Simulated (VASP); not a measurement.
# CdO (P6_3mc) in VASP: a series of runs, part 2 of 2

VASP 6.6.1. The steps go on from the part before.

## Step 3: Electron localisation function, PBE

Input file INCAR:

```
PREC = Accurate ; ENCUT = 520
EDIFF = 1E-6 ; ISMEAR = 0
SIGMA = 0.02 ; LREAL = F
LASPH = T ; NELM = 60
ALGO = Fast ; ISIF = 2
LWAVE = F ; LCHARG = T
GGA = PE ; LELF = T
```

Input file KPOINTS:

```
regular mesh
0
Gamma
  8 8 5
```

Input file POSCAR:

```
CdO
1.0
    3.6438946123      0.0000000000      0.0000000000
   -1.8219473062      3.1557053030      0.0000000000
    0.0000000000      0.0000000000      5.7284941100
Cd O
2 2
Direct
    0.3333333333      0.6666666667      0.9986615200
    0.6666666667      0.3333333333      0.4986615200
    0.3333333333      0.6666666667      0.3862384800
    0.6666666667      0.3333333333      0.8862384800
```

Potentials or basis: VASP PAW PBE potentials, release 64 (Cd, O).

Started as:

```console
cat potpaw_PBE.64/Cd/POTCAR potpaw_PBE.64/O/POTCAR > POTCAR
mpirun -np 1 vasp_std > vasp.out
```

OUTCAR:

```text
PREC = Accurate
   ENCUT = 520
   EDIFF = 1E-6
   ISMEAR = 0
   LREAL = F
   LASPH = T
   NELM = 60
   ISIF = 2
   GGA = PE

 ion  position               nearest neighbor table
   1  0.333  0.667  0.999-   4 2.20   4 2.20   4 2.20   3 2.22   2 3.55   2 3.55   2 3.55   2 3.55
                             2 3.55   2 3.55
   2  0.667  0.333  0.499-   3 2.20   3 2.20   3 2.20   4 2.22   1 3.55   1 3.55   1 3.55   1 3.55
                             1 3.55   1 3.55
   3  0.333  0.667  0.386-   2 2.20   2 2.20   2 2.20   1 2.22
   4  0.667  0.333  0.886-   1 2.20   1 2.20   1 2.20   2 2.22

  LATTYP: Found a hexagonal cell.
 ALAT       =     3.6438946123
 C/A-ratio  =     1.5720800735

  Lattice vectors:

 A1 = (   3.6438946123,   0.0000000000,   0.0000000000)
 A2 = (  -1.8219473062,   3.1557053030,   0.0000000000)
 A3 = (   0.0000000000,   0.0000000000,   5.7284941100)

Analysis of symmetry for initial positions (statically):
=====================================================================
 Subroutine PRICEL returns:
 Original cell was already a primitive cell.

 Routine SETGRP: Setting up the symmetry group for a
 hexagonal supercell.

 Subroutine GETGRP returns: Found 12 space group operations
 (whereof  6 operations were pure point group operations)
 out of a pool of 24 trial point group operations.

The static configuration has the point symmetry C_3v.
 The point group associated with its full space group is C_6v.

Analysis of symmetry for dynamics (positions and initial velocities):
=====================================================================
 Subroutine PRICEL returns:
 Original cell was already a primitive cell.

 Routine SETGRP: Setting up the symmetry group for a
 hexagonal supercell.

 Subroutine GETGRP returns: Found 12 space group operations
 (whereof  6 operations were pure point group operations)
 out of a pool of 24 trial point group operations.

The dynamic configuration has the point symmetry C_3v.
 The point group associated with its full space group is C_6v.

 Subroutine INISYM returns: Found 12 space group operations
 (whereof  6 operations are pure point group operations),
 and found     1 'primitive' translations

----------------------------------------------------------------------------------------

                                     Primitive cell

  volume of cell :      65.8723

  direct lattice vectors                    reciprocal lattice vectors
     3.643894612  0.000000000  0.000000000     0.274431647  0.158443185  0.000000000
    -1.821947306  3.155705303  0.000000000     0.000000000  0.316886371  0.000000000
     0.000000000  0.000000000  5.728494110     0.000000000  0.000000000  0.174565947

  length of vectors
     3.643894612  3.643894612  5.728494110     0.316886371  0.316886371  0.174565947

  position of ions in fractional coordinates (direct lattice)
     0.333333333  0.666666667  0.998661520
     0.666666667  0.333333333  0.498661520
     0.333333333  0.666666667  0.386238480
     0.666666667  0.333333333  0.886238480

  ion indices of the primitive-cell ions
   primitive index   ion index
                 1           1
                 2           2
                 3           3
                 4           4

----------------------------------------------------------------------------------------

 KPOINTS: regular mesh

[... 27 lines left out ...]
  0.375000 -0.000000  0.000000      6.000000
  0.500000 -0.000000  0.000000      3.000000
  0.125000  0.125000  0.000000      6.000000
[... 16 lines left out ...]
  0.250000 -0.000000  0.400000     12.000000
  0.375000 -0.000000  0.400000     12.000000
 [... further k-points ...]
   k-points           NKPTS =     30   k-points in BZ     NKDIM =     30   number of bands    NBANDS=     22
   number of dos      NEDOS =    301   number of ions     NIONS =      4
   total plane-waves  NPLWV =  37632
   dimension x,y,z NGX =    28 NGY =   28 NGZ =   48
   dimension x,y,z NGXF=    56 NGYF=   56 NGZF=   96
   ions per type =               2   2
   NGX,Y,Z   is equivalent  to a cutoff of  12.77, 12.77, 13.93 a.u.
   NGXF,Y,Z  is equivalent  to a cutoff of  25.55, 25.55, 27.86 a.u.
 SYSTEM =  unknown system
   PREC   = accura    normal or accurate (medium, high low for compatibility)
   ISTART =      0    job   : 0-new  1-cont  2-samecut
   ICHARG =      2    charge: 1-file 2-atom 10-const
   ISPIN  =      1    spin polarized calculation?
   LNONCOLLINEAR =      F non collinear calculations
   LSORBIT =      F    spin-orbit coupling
   LASPH  =      T    aspherical Exc in radial PAW
   ENCUT  =  520.0 eV  38.22 Ry    6.18 a.u.   6.78  6.78 10.65*2*pi/ulx,y,z
   NELM   =     60;   NELMIN=  2; NELMDL= -5     # of ELM steps
   EDIFF  = 0.1E-05   stopping-criterion for ELM
   LREAL  =      F    real-space projection
   EDIFFG = 0.1E-04   stopping-criterion for IOM
   NSW    =      0    number of steps for IOM
   IBRION =     -1    ionic relax: 0-MD 1-quasi-New 2-CG
   NFREE  =      0    steps in history (QN), initial steepest desc. (CG)
   ISIF   =      2    stress and relaxation
   ISYM   =      2    0-nonsym 1-usesym 2-fastsym
   POTIM  = 0.5000    time-step for ionic-motion
   TEBEG  =    0.0;   TEEND  =   0.0 temperature during run
   PSTRESS=    0.0 pullay stress
   NELECT =      36.0000    total number of electrons
   NUPDOWN=      -1.0000    fix difference up-down
   EMIN   =  10.00;   EMAX   =-10.00  energy-range for DOS
   EFERMI =   0.00;   METHOD = LEGACY
   ISMEAR =     0;   SIGMA  =   0.02  broadening in eV -4-tet -1-fermi 0-gaus
   EFERMI_NEDOS =   21; number of points for ismear=-14 and -15
   IALGO  =     68    algorithm
   IMIX   =      4    mixing-type and parameters
     AMIX     =   0.40;   BMIX     =  1.00
     AMIX_MAG =   1.60;   BMIX_MAG =  1.00
  volume/ion in A,a.u.               =      16.47       111.13
  Fermi-wavevector in a.u.,A,eV,Ry     =   1.338468  2.529338 24.374802  1.791497
  Thomas-Fermi vector in A             =   2.466936
   LORBIT       =      0    0 simple, 1 ext, 2 COOP (PROOUT), +10 PAW based schemes
   GGA     = PE    functional components
   LHFCALC =     F    Hartree Fock is set to
   AEXX    =    0.0000 exact exchange contribution
   IVDW    =     0    specifies the selected vdW correction
   LEPSILON=     F    determine dielectric tensor
   LRPA    =     F    only Hartree local field effects (RPA)
 non-spin polarized calculation
 RMM-DIIS sequential band-by-band and
 Gauss-broadening in eV      SIGMA  =   0.02
  energy-cutoff  :      520.00
  volume of cell :       65.87
 maximum number of plane-waves:      1791
 NGX is ok and might be reduce to    28
   NGX = 13   NGY = 13   NGZ = 21

 number of electron      36.0000006 magnetization

 Free energy of the ion-electron system (eV)
  ---------------------------------------------------
  ext. energy  EPLUGINS =         0.00000000
  ---------------------------------------------------
  free energy    TOTEN  =       -15.40692077 eV

  energy without entropy =      -15.40685022  energy(sigma->0) =      -15.40688549

 E-fermi :   0.3322     XC(G=0): -10.1082

 val. band max:        0.3322032446   @ k =   0.0000   0.0000   0.0000
 cond. band min:       1.1044630885   @ k =   0.0000   0.0000   0.2000
 fundamental gap:      0.7722598439
 Fermi energy:         0.3322037133

 k-point     1 :       0.0000    0.0000    0.0000
  band No.  band energies     occupation
      1     -16.4988      2.00000
      2     -16.2141      2.00000
      3      -6.6458      2.00000
      4      -6.6458      2.00000
      5      -6.5595      2.00000
      6      -6.4870      2.00000
[... 589 lines left out ...]
     21       7.4136      0.00000
     22       7.7633      0.00000

 [... further k-points ...]

------------------------ aborting loop because EDIFF is reached ----------------------------------------

  FORCE on cell =-STRESS in cart. coord.  units (eV):
  Direction    XX          YY          ZZ          XY          YZ          ZX
  --------------------------------------------------------------------------------------
  -------------------------------------------------------------------------------------
  Total        1.5656069      1.5656069      1.5070486     -0.0000000     -0.0000000      0.0000000
  in kB       38.0794423     38.0794423     36.6551614     -0.0000000     -0.0000000      0.0000000
  external PRESSURE =      37.6046820 kB  Pullay stress =       0.0000000 kB

 VOLUME and BASIS-vectors are now :
 -----------------------------------------------------------------------------
  energy-cutoff  :      520.00
  volume of cell :       65.87
      direct lattice vectors                 reciprocal lattice vectors
     3.643894612  0.000000000  0.000000000     0.274431647  0.158443185  0.000000000
    -1.821947306  3.155705303  0.000000000     0.000000000  0.316886371  0.000000000
     0.000000000  0.000000000  5.728494110     0.000000000  0.000000000  0.174565947

 POSITION                                       TOTAL-FORCE (eV/Angst)
 -----------------------------------------------------------------------------------
     -0.00000      2.10380      5.72083         0.000000     -0.000000     -0.010192
      1.82195      1.05190      2.85658        -0.000000      0.000000     -0.010192
     -0.00000      2.10380      2.21256         0.000000     -0.000000      0.010192
      1.82195      1.05190      5.07681        -0.000000      0.000000      0.010192
 -----------------------------------------------------------------------------------
    total drift:                               -0.000000      0.000000     -0.000661

  FREE ENERGIE OF THE ION-ELECTRON SYSTEM (eV)
  ---------------------------------------------------
  free  energy   TOTEN  =       -15.4069207656 eV

  energy  without entropy=      -15.4068502203  energy(sigma->0) =      -15.40688549
```

OSZICAR:

```text
N       E                     dE             d eps       ncg     rms          rms(c)
DAV:   1     0.294810499345E+03    0.29481E+03   -0.19932E+04  1320   0.163E+03
DAV:   2    -0.183489328821E+01   -0.29665E+03   -0.28694E+03  1464   0.419E+02
DAV:   3    -0.192960125064E+02   -0.17461E+02   -0.17378E+02  1524   0.107E+02
DAV:   4    -0.194331144563E+02   -0.13710E+00   -0.13706E+00  1422   0.101E+01
DAV:   5    -0.194339816461E+02   -0.86719E-03   -0.86718E-03  1494   0.696E-01    0.160E+01
RMM:   6    -0.155901427272E+02    0.38438E+01   -0.17678E+01  1332   0.211E+01    0.144E+01
RMM:   7    -0.154435173843E+02    0.14663E+00   -0.12759E+00  1364   0.751E+00    0.607E+00
RMM:   8    -0.154098964929E+02    0.33621E-01   -0.27681E-01  1434   0.362E+00    0.266E+00
RMM:   9    -0.154060495798E+02    0.38469E-02   -0.34094E-02  1487   0.147E+00    0.287E-01
RMM:  10    -0.154080245879E+02   -0.19750E-02   -0.32361E-02  1530   0.720E-01    0.319E-01
RMM:  11    -0.154068831899E+02    0.11414E-02   -0.40034E-03  1423   0.378E-01    0.470E-02
RMM:  12    -0.154069106596E+02   -0.27470E-04   -0.41145E-04  1476   0.139E-01    0.226E-02
RMM:  13    -0.154069190595E+02   -0.83999E-05   -0.13901E-04  1440   0.570E-02    0.560E-03
RMM:  14    -0.154069202866E+02   -0.12272E-05   -0.18824E-05  1174   0.258E-02    0.683E-03
RMM:  15    -0.154069207656E+02   -0.47893E-06   -0.55602E-06  1053   0.964E-03
   1 F= -.15406921E+02 E0= -.15406885E+02  d E =-.705452E-04
```

stdout:

```text
POSCAR found type information on POSCAR CdO
 POSCAR found :  2 types and       4 ions
 scaLAPACK will be used
 LDA part: xc-table for (Slater+PW92), standard interpolation
 POSCAR, INCAR and KPOINTS ok, starting setup
 FFT: planning ... GRIDC
 FFT: planning ... GRID_SOFT
 FFT: planning ... GRID
 WAVECAR not read
 entering main loop
```

Wall time 20 s (1 thread of Intel Xeon 6975P-C (Granite Rapids), shared host); peak memory 0.2 GiB.

What came out:

```yaml
Free_energy: -15.4069 eV
Pressure: 3.8 GPa
Largest_force: 0.010 eV/Å
Band_gap_on_the_k_mesh: none (metal or under the smearing width)
```

Forces in eV/Å, atoms in the order of the input:
```
Cd   0.000  0.000 -0.010
Cd   0.000  0.000 -0.010
O    0.000  0.000  0.010
O    0.000  0.000  0.010
```

Stress tensor (GPa, compression positive):
```
3.81 0.00 0.00
0.00 3.81 0.00
0.00 0.00 3.67
```

Levels at points of the mesh, in eV from the Fermi level:
```
           k point  band 15  band 16  band 17  band 18  band 19  band 20  band 21  band 22
(0.00, 0.00, 0.00)    -0.64    -0.21    -0.08     0.00     0.00     4.04     6.69    11.68
(0.50, 0.00, 0.00)    -2.26    -1.82    -0.97    -0.74     4.36     5.73     7.09     7.11
```
